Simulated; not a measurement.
How far is PAW off for YS?

```
CELL_PARAMETERS angstrom
0.00000 2.74365 2.74365
2.74365 0.00000 2.74365
2.74365 2.74365 0.00000
ATOMIC_POSITIONS crystal
Y 0.50000 0.50000 0.50000
S 0.00000 0.00000 0.00000
```

Atoms are numbered in the order listed.

The geometry is COD entry 1539528, unchecked; take it as a test cell.

Spin polarisation is left out, and whether a magnetic state lies lower isn't shown here.

Methods: DFT, r2SCAN, PAW with the program's default frozen-core files, scalar-relativistic; DFT, r2SCAN, all-electron LAPW, scalar-relativistic.

For PAW: a Γ-centred 10×10×10 k mesh, Fermi–Dirac smearing of 0.02 eV, cutoff 500 eV, no spin polarisation; the PAW files were made with PBE, and the program remakes their frozen cores for this functional. LAPW targets a basis error of 1 meV/atom. The runs share mesh, smearing and spin set-up. Plane-wave (PAW) pressures include the program's estimate of the Pulay term.

Stress and pressure are positive in compression.

Levels count from the Fermi level.

PAW results:

```tsv
quantity	PAW
pressure (GPa)	2.20
highest filled level at K (eV)	-0.637
lowest empty level at K (eV)	3.044
highest filled level at Γ (eV)	-0.220
highest filled level at X (eV)	-2.424
lowest empty level at X (eV)	1.933
```

**Question.** What does LAPW (all electrons) give for the same quantities?

**Answer.** 
```
                      quantity    LAPW
                pressure (GPa)    2.19
highest filled level at K (eV)  -0.637
  lowest empty level at K (eV)   3.043
highest filled level at Γ (eV)  -0.219
highest filled level at X (eV)  -2.424
  lowest empty level at X (eV)   1.932
```

Of two timed runs behind this (inputs of 2 atoms), the shorter needed 4 s of wall time and the longer 6.5 s, on one thread (processor not recorded). The program was a development build.
